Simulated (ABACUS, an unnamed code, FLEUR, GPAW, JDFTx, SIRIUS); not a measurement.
# MgSe: 6 runs at one level of theory

```xyz
2
Lattice="0.0000 2.7255 2.7255 2.7255 0.0000 2.7255 2.7255 2.7255 0.0000" Properties=species:S:1:pos:R:3 pbc="T T T"
Se    2.7313    2.6832    2.7022
Mg   -0.0481   -0.0144   -0.0162
```

Atoms were shifted at random by some hundredths of an Å from the given cell, which wasn't relaxed again for these runs.

Alike in all runs: task single point; functional PBEsol; k mesh 8 × 8 × 8; occupations fermi-dirac, width 0.05 eV; no spin polarisation; no spin-orbit coupling. Pressure is positive in compression and, in plane waves, holds the error of the finite cutoff.

| program and potentials | plane-wave cutoff (eV) | notes | band gap (eV) | pressure (GPa) | largest force (eV/Å) | energy over the undisturbed cell (meV/atom) |
| --- | --- | --- | --- | --- | --- | --- |
| ABACUS, PseudoDojo NC SR 0.4.1 PBEsol standard, plane waves | 1184 | 13 valence electrons an atom on average | 1.77 | 0.08 | 0.163 | 2.36 |
| unnamed code, all-electron LAPW, scalar-relativistic | - | - | 1.78 | 0.04 | 0.150 | - |
| JDFTx, PseudoDojo-SR-PBEsol-0.4.1-standard with smoothed tails | 1170 | 13 valence electrons an atom on average | 1.77 | 0.09 | 0.151 | 2.29 |
| GPAW, PAW data sets generated for this functional | 800 | 8 valence electrons an atom on average | ? | ? | ? | ? |
| SIRIUS, PseudoDojo 0.4.1 PBEsol standard (scalar relativistic) | 1177 | 13 valence electrons an atom on average | 1.77 | 0.09 | 0.151 | - |
| FLEUR, all-electron, FLAPW | - | - | 1.77 | - | 0.151 | 2.29 |

Question: Estimate from the other rows what the run with GPAW, PAW data sets generated for this functional gave.

Answer: Band gap 1.78 eV; pressure 0.10 GPa; largest force 0.153 eV/Å; energy over the undisturbed cell 2.32 meV/atom. The other rows, which needn't bracket it: band gap 1.77 to 1.78; pressure 0.04 to 0.09; largest force 0.150 to 0.163; energy over the undisturbed cell 2.29 to 2.36.

Wall times with 2 atoms in the input: PBEsol single point in the unnamed code, 25 s on one thread. The hosts were shared, and the unnamed code was a development build.
